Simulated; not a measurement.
An input and the part of its output that reports the observables at the nuclei.

The start is a computed structure from the Materials Project (it need not be an observed phase).

```yaml
crystal:
  lattice:
    - [6.80812474, 0.0, 0.0]
    - [0.0, 6.80812474, 0.0]
    - [0.0, 0.0, 4.37986693]
  atoms:
    - { symbol: Ca, position: [0.0, 0.0, 0.0] }
    - { symbol: Ca, position: [0.5, 0.5, 0.5] }
    - { symbol: Br, position: [0.80228098, 0.19771902, 0.5] }
    - { symbol: Br, position: [0.69771902, 0.69771902, 0.0] }
    - { symbol: Br, position: [0.30228098, 0.30228098, 0.0] }
    - { symbol: Br, position: [0.19771902, 0.80228098, 0.5] }
kpoints:
  mp_grid: { grid: [5, 5, 8] }
scf:
  occupations: { method: fermi_dirac, width: 0.01 }
hamiltonian:
  xc: r2scan
  pseudopotentials: { kind: paw }
output:
  forces: true
  stress: true
  populations: true
  efg:
    quadrupole_moments_barn: { Ca: -0.0408, Br: 0.2579 }
    contact_densities: true
relax:
  f_tol: 0.02
  max_steps: 60
```

```sh
dft run input.yaml --threads 1 --pin off --max-ram 3072MiB --backend cpu --events-out ev --progress --plain --runs-dir out
```

The run relaxes the ions first, and the block belongs to the relaxed positions.

Of the output, the block on the nuclei alone is shown; the set-up, the SCF iterations, energies, forces and stress are cut.

```
--- PAW observables at the nuclei: V_zz in 10²¹ V/m², potentials from the cell's mean, atoms counted from 1 ---
  atom   1  Ca V_zz =    -0.616960   η = 0.2711   by run symmetry: allowed   C_q = +0.6087 MHz
            electrostatic potential = -2209.519835 V   contact ρ = 41203.479734 e/Å³
  atom   2  Ca V_zz =    -0.616960   η = 0.2711   by run symmetry: allowed   C_q = +0.6087 MHz
            electrostatic potential = -2209.519835 V   contact ρ = 41203.479734 e/Å³
  atom   3  Br V_zz =   -11.258641   η = 0.4604   by run symmetry: allowed   C_q = -70.2088 MHz
            electrostatic potential = -4905.176450 V   contact ρ = 292993.460995 e/Å³
  atom   4  Br V_zz =   -11.258641   η = 0.4604   by run symmetry: allowed   C_q = -70.2088 MHz
            electrostatic potential = -4905.176450 V   contact ρ = 292993.460995 e/Å³
  atom   5  Br V_zz =   -11.258641   η = 0.4604   by run symmetry: allowed   C_q = -70.2088 MHz
            electrostatic potential = -4905.176450 V   contact ρ = 292993.460995 e/Å³
  atom   6  Br V_zz =   -11.258641   η = 0.4604   by run symmetry: allowed   C_q = -70.2088 MHz
            electrostatic potential = -4905.176450 V   contact ρ = 292993.460995 e/Å³
```

The relaxation (2 steps) took 1.9 min of wall time (1.9 min of CPU time) and 0.92 GiB at its peak, on 1 thread of Arm Neoverse N1 (aarch64; 36 cores open to the job, memory cap 3.0 GiB, no GPU), a shared host with a load of 0.9 a core.
